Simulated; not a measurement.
# GaAs: the effect of functional

Crystal: GaAs.

```xyz
2
Lattice="2.6571 0.0000 0.0000 0.0000 5.2341 0.0000 0.0000 0.0000 2.8032" Properties=species:S:1:pos:R:3 pbc="T T T"
As    0.0000    0.0000    0.0017
Ga    0.0000    2.6171    1.8203
```

Measurements of this composition are mostly on another form, of space group No. 216.

The cell isn't the ideal one: volume scaled by 0.98.

Alike in all runs:

| Property | Result |
| --- | --- |
| Program | unnamed code |
| Task | single point |
| Potentials or basis | all-electron LAPW, scalar-relativistic |
| Basis error allowed | 0.001 eV/atom |
| k mesh | 10 × 5 × 9 |
| Occupations | fermi-dirac, width 0.05 eV |
| Spin | no spin polarisation |

| functional | cutoff | pressure (GPa) | largest force (eV/Å) |
| --- | --- | --- | --- |
| LDA | 264 eV (chosen from the basis error) | -4.1 | 0.09 |
| PBEsol | 263 eV (chosen from the basis error) | ? | ? |
| r2SCAN | 263 eV (chosen from the basis error) | -1.1 | 0.13 |

**Question.** What does the run with functional PBEsol give?

**Answer.** Pressure -2.4 GPa; largest force 0.07 eV/Å.

Runs at the PBE level aren't shown here.

Wall times with 2 atoms in the input: PBEsol single point, 46 s; LDA single point, 47 s; r2SCAN single point, 52 s. They ran on one thread of Arm Neoverse V1. This isn't a like-for-like benchmark. The hosts were shared, and the program was a development build.
